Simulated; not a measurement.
A run of the program is set up as follows.

input.yaml

```yaml
crystal:
  lattice:
    - [3.593, 0.0, 0.0]
    - [0.0, 3.593, 0.0]
    - [0.0, 0.0, 3.593]
  atoms:
    - { symbol: Ni, position: [0.5, 0.5, 0.0], spin: 1.0 }
    - { symbol: Ni, position: [0.5, 0.0, 0.5], spin: 1.0 }
    - { symbol: Ni, position: [0.0, 0.5, 0.5], spin: 1.0 }
    - { symbol: Mn, position: [0.0, 0.0, 0.0], spin: 4.0 }
hamiltonian:
  xc: pbesol
  pseudopotentials: { kind: paw }
magnetization:
  spin_polarized: true
  initial_magnetization: 7.0
  spin_locking: { lock_magnetization: hard }
kpoints:
  mp_grid: { grid: [6, 6, 6] }
scf:
  occupations: { method: fermi_dirac, width: 0.05 }
  lower_state_search: "off"
output:
  forces: true
  stress: true
  eigenvalues: true
```

Potentials or basis: built-in PAW.

Command:

```console
$ dft run input.yaml --threads 2 --pin off --max-ram 5632MiB --backend cpu --events-out ev --progress --plain --runs-dir out
```

(1) What does it give for the pressure?

## Answers

(1) -4.1 GPa.

Caveat: the total moment is fixed, so each spin has its own Fermi level; the PAW data sets come from PBE, with cores solved anew for the run's functional, which leaves a small shift of forces and pressure; the thresholds are loose for stress.

The PBEsol single point behind this (4 atoms in its input) took 4.3 s (wall time) on 2 threads of Arm Neoverse V2, with a peak memory of 0.36 GiB. The host was shared with other jobs. The program was a development build.
